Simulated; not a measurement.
## Hf2N: how the free axis answers a strain

Hf2N, P4_2/mnm, a = 5.352 Å, c = 3.262 Å. The structure is a Materials Project entry; whether it is the stable form wasn't checked. The program: PBE, PAW, 420 eV, Γ-centred 8×8×12 mesh on 6 atoms, Gaussian smearing 0.10 eV; no spin polarisation. Series: biaxial strain in the a-b plane, c and atoms relaxed; x is the strain in per cent. y is the change of c in per cent of 3.262 Å.

| x (%) | y (%) |
| --- | --- |
| -3.0 | ? |
| -2.0 | 1.13 |
| -1.0 | 0.55 |
| 0.0 | 0.00 |
| 1.0 | -0.50 |
| 2.0 | -0.97 |
| 3.0 | -1.42 |

**Question.** Fit y = c1 x + c2 x² to the other rows, say what c1 measures, and predict the missing y.

**Answer.** Least squares on the rows shown. y = −0.5269 x + 0.01859 x². With no stress along c, c1 = −2C13/C33 = -0.527. At x = -3.0 the fit asked for gives 1.75 %. The run gave 1.78 %, so the fit is 0.03 % too low, a small miss on the scale of the series.

Spin–orbit coupling is left out, which can shift energies with elements as heavy as these.

Wall-clock times with 6 atoms in the input, where recorded: PBE single point, 42 s on one thread of Arm Neoverse V1; PBE cell relaxation (6 runs), 2.8 to 5.5 min each on one thread of Intel Xeon at 2.7 GHz. This isn't a like-for-like benchmark. The hosts were shared, and the program was a development build.
